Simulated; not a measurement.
Mg: equation of state with LDA

Crystal: Mg.

```xyz
2
Lattice="3.2093 0.0000 0.0000 -1.6046 2.7793 0.0000 0.0000 0.0000 5.2103" Properties=species:S:1:pos:R:3 pbc="T T T"
Mg    1.6047    0.9264    3.9077
Mg    0.0000    1.8529    1.3026
```

```yaml
Program: an electronic-structure code
Task: equation of state
Functional: LDA
Potentials_or_basis: built-in PAW
Cutoff: 420 eV
Density_cutoff: 1680 eV
k_mesh: 10 × 10 × 5
Occupations: fermi-dirac, width 0.05 eV
Spin: no spin polarisation
```

The equilibrium volume is 21.65 Å³/atom (rough: see the caveat). The bulk modulus at fixed shape and positions is 39 GPa (rough).

Energy against volume, from the lowest point:
| volume (Å³/atom) | energy (meV/atom) |
| --- | --- |
| 21.843 | 0.00 |
| 22.308 | 2.11 |
| 22.772 | 6.31 |
| 23.237 | 12.39 |
| 23.702 | 20.14 |
| 24.167 | 29.40 |
| 24.631 | 40.01 |

All runs of the series together: 4.9 s on 2 threads of Intel(R) Xeon(R) Platinum 8375C CPU @ 2.90GHz (Ice Lake), with other jobs on the host.

Caveat: the minimum lies near or beyond the end of the volumes run; the cell was scaled at fixed shape and fractional positions, which overstates the stiffness of a crystal with free parameters, most of all of layers and chains.
